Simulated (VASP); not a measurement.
Write the native input for VASP 6.6.1 that does the following.

```
Task                   : single point
Functional             : revPBE
Potentials or basis    : VASP PAW PBE potentials, release 64 (Li_sv, H, F)
Cutoff                 : 520 eV
k mesh                 : 6 × 6 × 6
Occupations            : gaussian, width 0.1 eV
Spin                   : no spin polarisation
Dipole correction      : no
Further INCAR settings : ALGO = Normal; EDIFF = 1e-07; NBANDS = 17
```

The structure of LiHF2 lies in POSCAR:

```
LiHF2
1.0
    1.4669835874      0.8469633691      4.3666887241
   -1.4669835874      0.8469633691      4.3666887241
    0.0000000000     -1.6939267382      4.3666887241
Li H F
1 1 2
Direct
    0.0000000000      0.0000000000      0.0000000000
    0.5000000000      0.5000000000      0.5000000000
    0.4133018800      0.4133018800      0.4133018800
    0.5866981200      0.5866981200      0.5866981200
```

The cell comes from a database or a generator and needn't be the stable form of this composition.

These files were run (other wordings do the same):

INCAR

```
ALGO = Normal ; EDIFF = 1E-7
ENCUT = 520 ; GGA = RE
ISIF = 2 ; ISMEAR = 0
LASPH = True ; LCHARG = True
LELF = True ; LREAL = False
LVHAR = True ; LWAVE = False
NBANDS = 17 ; NELM = 100
PREC = Accurate ; SIGMA = 0.1
```

KPOINTS

```
k-points
0
Gamma
  6 6 6
```

Potentials or basis: VASP PAW PBE potentials, release 64 (Li_sv, H, F).

Command:

```bash
$ cat potpaw_PBE.64/Li_sv/POTCAR potpaw_PBE.64/H/POTCAR potpaw_PBE.64/F/POTCAR > POTCAR
$ mpirun -np 1 vasp_std > vasp.out
```

Results of the run:

```
Largest force          : 0.023 eV/Å
Band gap on the k mesh : 8.72 eV, indirect (least direct gap 8.92 eV)
```

Caveat: the PAW data sets were made with another functional, which shifts forces and pressure a little.

It took 27 s on 1 thread of Intel(R) Xeon(R) Platinum 8375C CPU @ 2.90GHz (Ice Lake), on a shared host, peak memory 0.19 GiB.
